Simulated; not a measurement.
Method: DFT PBE, scalar-relativistic, plane waves, PAW. All cells share a 420 eV cutoff and Γ-centred k meshes spaced at most about 0.3 Å⁻¹ (about 0.25 or finer for metals, 2π included). No spin polarisation.

Each guess is relaxed in cell and atoms at zero pressure, on a coarse mesh first where it starts far from rest and then on a converged one. The steps can't lower the symmetry of the start, but it can rise. Energies are static (0 K, no zero-point motion).

This guess for SnO2 isn't its lowest structure:

```cif
data_structure
_symmetry_space_group_name_H-M 'Imm2'
_symmetry_Int_Tables_number 44
_cell_length_a 2.9520
_cell_length_b 5.2033
_cell_length_c 4.4937
_cell_angle_alpha 90.000
_cell_angle_beta 90.000
_cell_angle_gamma 90.000
_cell_volume 69.02
loop_
_atom_site_label
_atom_site_type_symbol
_atom_site_symmetry_multiplicity
_atom_site_Wyckoff_symbol
_atom_site_fract_x
_atom_site_fract_y
_atom_site_fract_z
_atom_site_occupancy
Sn1 Sn 2 b 0.50000 0.00000 0.36562 1
O1 O 4 d 0.50000 0.25504 0.72392 1
```

Problem. What does it relax into?

Solution. Imm2 at 11.5 Å³/atom → Fm-3m (fluorite type) at 11.3 Å³/atom. Conventional cell: a = 5.143 Å. Sn is surrounded by 8 O at 2.23 Å; O is surrounded by 4 Sn at 2.23 Å and 6 O at 2.57 Å.

```cif
data_structure
_symmetry_space_group_name_H-M 'Fm-3m'
_symmetry_Int_Tables_number 225
_cell_length_a 5.1433
_cell_length_b 5.1433
_cell_length_c 5.1433
_cell_angle_alpha 90.000
_cell_angle_beta 90.000
_cell_angle_gamma 90.000
_cell_volume 136.06
loop_
_atom_site_label
_atom_site_type_symbol
_atom_site_symmetry_multiplicity
_atom_site_Wyckoff_symbol
_atom_site_fract_x
_atom_site_fract_y
_atom_site_fract_z
_atom_site_occupancy
Sn1 Sn 4 a 0.00000 0.00000 0.00000 1
O1 O 8 c 0.25000 0.75000 0.75000 1
```

Problem. Compare it with the lowest SnO2 structure at this level.

Solution. It lies 252 meV/atom above the lowest of the 16 forms computed, a structure that the Crystallography Open Database (COD) lists, of the rutile type. Space group P4_2/mnm (No. 136), tetragonal, a = 4.827 Å, c = 3.238 Å. Around Sn lie 6 O at 2.09 Å; O is surrounded by 3 Sn at 2.09 Å. That form has 12.6 Å³/atom and a gap of 0.68 eV on its mesh; the guess's end has none. Counting O atoms around Sn (those within 1.25 times the shortest such distance or 1.15 times the sum of covalent radii, 1.27 where that leaves under three), the guess's end has Sn 8 and the lowest form has Sn 6.

Kohn–Sham gaps at this level usually fall short of measured ones. The zero gap of Fm-3m may come from the functional, which often closes small gaps. Some structure types and database cells were kept out of the candidates from the start, so a known form may be missing.

The relaxation ends in a denser but clearly less favourable form of SnO2: fluorite lies 252 meV/atom above rutile, although each Sn gains two O neighbours. The main reason is probably size. Sn(IV) is small for a cube of eight oxides and suits an octahedron better, so the Sn–O bonds lengthen from 2.09 to 2.23 Å, and each O is pressed against six others at 2.57 Å. The extra, weaker bonds don't make up for the lost bond strength and the added O–O repulsion.

The smaller volume, 11.3 against 12.6 Å³/atom, means that compression favours fluorite over rutile. This fits the known tendency of rutile-type dioxides to raise their cation coordination under pressure, but doesn't make ideal fluorite the phase that would form. SnO2 is known to adopt the closely related pyrite-type structure at high pressure, in which the oxygens shift off their ideal fluorite sites. That pattern needs a larger primitive cell than the one relaxed here, so this run doesn't test whether fluorite would distort that way.
